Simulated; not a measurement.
VPO5: do the settings matter for the field gradients?

Cell: a COD entry.

Space group Pnma (No. 62); a = 7.7700, b = 6.1430, c = 6.9650 Å.

```csv
site,Wyckoff,site symmetry,x,y,z
V,4c,.m.,0.1735,0.2500,0.2307
P,4c,.m.,0.8831,0.2500,0.8783
O9,4c,.m.,0.3594,0.2500,0.1442
O13,4c,.m.,0.7235,0.2500,0.0091
O17,8d,1,0.1228,0.5494,0.2511
O25,4c,.m.,0.0469,0.2500,0.9970
```

One atom of each set is listed.

Reference run. All values are calculated (DFT, PBE, plane waves and PAW, scalar-relativistic, 420 eV cutoff, Γ-centred 3×4×3 k-points, Fermi–Dirac smearing 0.02 eV), not measured.

Task: The input is changed as follows: `hamiltonian.hubbard`: not typed → {sites: [{species: V, l: d, u_eff: 2.0}], double_counting: fll}; `scf.occupations.width`: 0.02 → not typed; `scf.occupations.method`: fermi_dirac → tetrahedron_uncorrected; `crystal.symmetry`: not typed → {detect: false}. What happens to V_zz (10²¹ V/m²) and η?

Result: 

```tsv
site	V_zz reference	η reference	V_zz changed	η changed
V	1.27	0.52	1.19	0.85
P	1.20	0.72	1.20	0.74
O9	-1.76	0.24	-1.20	0.33
O13	9.06	0.07	9.24	0.01
O17	9.76	0.29	9.88	0.27
O25	9.76	0.02	9.89	0.06
```

The largest change of V_zz is on O9, from -1.76 to -1.20. In per cent, |V_zz| changes by -7 on V, 0 on P, -32 to +2 on O (all sites that start above 0.5). Where |V_zz| stays above 0.1, η moves most on V, from 0.52 to 0.85. SCF iterations: 10 and 15. New warnings: band table not solved further.

On the reference run: The calculated pressure of 7 GPa (PBE) comes partly from the unrelaxed atoms: it is 3.2 GPa once they are relaxed in the same cell. The largest force is 0.9 eV/Å, so the atoms aren't at the calculated equilibrium and relaxing them would move these values.

Run times: 3 timed runs behind this (inputs of 28 atoms) took 67 s to 3.5 min of wall time each, on one thread of Arm Neoverse V2. Launch command: `dft run input.yaml --threads 1 --pin off --max-ram 3072MiB --backend cpu --events-out ev --progress --plain --runs-dir out`. The hosts were shared with other jobs. The program was a development build.
